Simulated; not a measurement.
## NbH: what symmetry allows forces and stress to be

```
CELL_PARAMETERS angstrom
1.90368 -2.51540 0.00000
1.90368 2.51540 0.00000
0.00000 0.00000 5.00663
ATOMIC_POSITIONS crystal
Nb 0.75000 0.25000 0.25118
Nb 0.25000 0.75000 0.74882
H 0.25000 0.25000 0.00000
H 0.75000 0.75000 0.00000
```

Computed with an electronic-structure code, DFT PBE, scalar-relativistic, plane waves, PAW.

Cutoff 420 eV; k points 14×14×10 on the computed 4-atom cell (Γ-centred); Gaussian smearing, width 0.10 eV; no spin polarisation.

This distorted cell has space group Cmme, with 8 operations.

Problem. Without a calculation: in which directions can each atom feel a force?

Solution. A force must be left unchanged by every operation that keeps its atom in place, so it lies in the space that those operations leave fixed. Atoms that the group maps onto each other feel forces of one size.
```
atom site symmetry operations at the site equivalent to atom allowed force (Cartesian)
 Nb1            mm2                       4                   1   along (0.00, 0.00, 1.00)
 Nb2            mm2                       4                   1   along (0.00, 0.00, 1.00)
  H3            222                       4                   3                       none
  H4            222                       4                   3                       none
```

That leaves 1 independent force component of 12. A relaxation in this cell that keeps the symmetry moves the atoms in these directions alone.

Problem. And the stress tensor?

Solution. It must be invariant under the point group, which leaves 3 independent components: yz, xz, xy vanish.

Problem. Do the computed values obey this?

Solution. Yes. Forces (eV/Å):
```
Nb1  0.000  0.000  1.045
Nb2  0.000  0.000 -1.045
H3   0.000  0.000  0.000
H4   0.000  0.000  0.000
```

Stress (GPa, compression positive, xx yy zz yz xz xy): -15.90 -16.74 -18.14 0.00 0.00 0.00. The program imposes the same operations on density, forces and stress, so this confirms the analysis and is no independent test of the calculation.

Timing: the PBE single point behind this (4 atoms in its input) took 23 s of wall time on one thread (processor not recorded). The program was a development build.
